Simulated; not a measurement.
A 5-atom cell of La2SO2 started from a crystallographic database, relaxed with r2SCAN: 4 runs, each a construction of maximally localised Wannier functions. The symmetry is P-3m1 (No. 164, trigonal); conventional cell a = 4.059 Å, c = 6.962 Å, 19.86 Å³ an atom. Around La lie 4 O at 2.42–2.43 Å and 3 S at 3.05 Å; around S lie 6 La at 3.05 Å; around O lie 4 La at 2.42–2.43 Å. The values are computed, spin-unpolarised, and not measurements.

```
La S O
1.0
     4.05863    0.00000    0.00000
    -2.02931    3.51487    0.00000
     0.00000    0.00000    6.96215
La S O
2 1 2
Direct
  0.66667 0.33333 0.28065
  0.33333 0.66667 0.71935
  0.00000 0.00000 0.00000
  0.66667 0.33333 0.62773
  0.33333 0.66667 0.37227
```

Windows count from the top of the filled bands; a dash means that no such window was set (without an outer window there is no disentanglement).

| functional | SCF mesh | trial orbitals | functions | mesh | window (eV) | frozen (eV) | Ω total (Å²) | Ω invariant (Å²) | largest spread (Å²) | least projectability | interpolation miss of the model's filled bands (eV, to the nearest computed level) |
| --- | --- | --- | --- | --- | --- | --- | --- | --- | --- | --- | --- |
| PBE | 6×6×4 | O s, O p, S s, S p | 12 | 6×6×2 | – | – | 20.72 | 19.14 | 2.03 | 0.52 | 0.032 |
| PBE | 6×6×4 | O p, S p | 9 | 6×6×2 | – | – | 16.27 | 16.12 | 2.35 | 0.87 | 0.019 |
| r2SCAN | 6×6×4 | O s, O p, S s, S p | 12 | 6×6×2 | – | – | 19.76 | 18.18 | 1.99 | 0.55 | 0.028 |

**Question.** Estimate from these rows what the further settings give.
```json
{"functional": "PBE", "SCF mesh": "6×6×4", "trial orbitals": "O s, O p, S s, S p", "functions": "12", "mesh": "6×6×4", "window (eV)": "–", "frozen (eV)": "–"}
```

**Answer.**
```tsv
functional	SCF mesh	trial orbitals	functions	mesh	window (eV)	frozen (eV)	Ω total (Å²)	Ω invariant (Å²)	largest spread (Å²)	least projectability	interpolation miss of the model's filled bands (eV, to the nearest computed level)
PBE	6×6×4	O s, O p, S s, S p	12	6×6×4	–	–	21.37	19.82	2.10	0.52	0.003
```

For O s, O p, S s, S p with PBE the spread goes 20.72 Å² (6×6×2), 21.37 Å² (6×6×4): finite differences on a coarse mesh understate it.

Spin-orbit coupling is left out.

Cost: 4 timed runs behind this (inputs of 5 atoms) took 4.8 to 9.4 s of wall time each, on 2 threads of AMD EPYC 7R13 (Zen 3). Launch command: `dft run input.yaml --threads 2 --pin off --max-ram 18432MiB --backend cpu --events-out ev --progress --plain --runs-dir out`. The hosts were shared, so the times are rough. The program was a development build.
